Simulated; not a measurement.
**Ag₃PO₄ — quadrupolar parameters**

The cell is a Materials Project structure (computed, not necessarily an observed phase).

```
Ag P O
1.0
     6.01414    0.00000    0.00000
     0.00000    6.01414    0.00000
     0.00000    0.00000    6.01414
Ag P O
6 2 8
Direct
  0.00000 0.50000 0.25000
  0.00000 0.50000 0.75000
  0.75000 0.00000 0.50000
  0.50000 0.25000 0.00000
  0.25000 0.00000 0.50000
  0.50000 0.75000 0.00000
  0.50000 0.50000 0.50000
  0.00000 0.00000 0.00000
  0.85134 0.85134 0.85134
  0.64866 0.35134 0.64866
  0.35134 0.64866 0.64866
  0.64866 0.64866 0.35134
  0.35134 0.35134 0.35134
  0.14866 0.14866 0.85134
  0.14866 0.85134 0.14866
  0.85134 0.14866 0.14866
```

Sites (sets of like atoms) are named by element and the number of their first atom in this list.

All values are calculated (DFT, r2SCAN, plane waves and PAW, scalar-relativistic, 500 eV cutoff, Γ-centred 4×4×4 k-points, Fermi–Dirac smearing 0.02 eV), not measured.

V_zz is the principal component of the electric field gradient with the largest magnitude, η = (V_xx − V_yy)/V_zz and C_Q = eQV_zz/h. Directions are in the Cartesian axes of the cell vectors above, for the atom listed; none is given where the gradient is under 0.02 or η is above 0.95.

```json
{"site": "Ag", "first atom": "1", "first shell": "4 O at 2.37 Å; also 4 O at 3.32 Å", "V_zz (10²¹ V/m²)": "14.23", "η": "0.00", "direction of V_zz (x, y, z)": "0.00 0.00 1.00"}
{"site": "P", "first atom": "7", "first shell": "4 O at 1.55 Å", "V_zz (10²¹ V/m²)": "0.00", "η": "–", "direction of V_zz (x, y, z)": "–"}
{"site": "O", "first atom": "9", "first shell": "1 P at 1.55 Å; also 6 Ag at 2.37–3.32 Å", "V_zz (10²¹ V/m²)": "7.99", "η": "0.00", "direction of V_zz (x, y, z)": "0.58 0.58 0.58"}
```

An axis of threefold or higher order runs through Ag and O, so V_zz lies along it and η is zero. P sits on a cubic site, where every gradient vanishes.

Without spin–orbit coupling (the program notes it for Ag) the gradients can shift by some per cent, and by up to a factor of two, as the program warns.

Hardware: 1 thread of Arm Neoverse V2 (aarch64; 8 cores open to the job, memory cap 2.5 GiB, no GPU), a shared host with a load of 0.7 a core. Wall time 47 s, CPU time 47 s, peak memory 0.82 GiB.
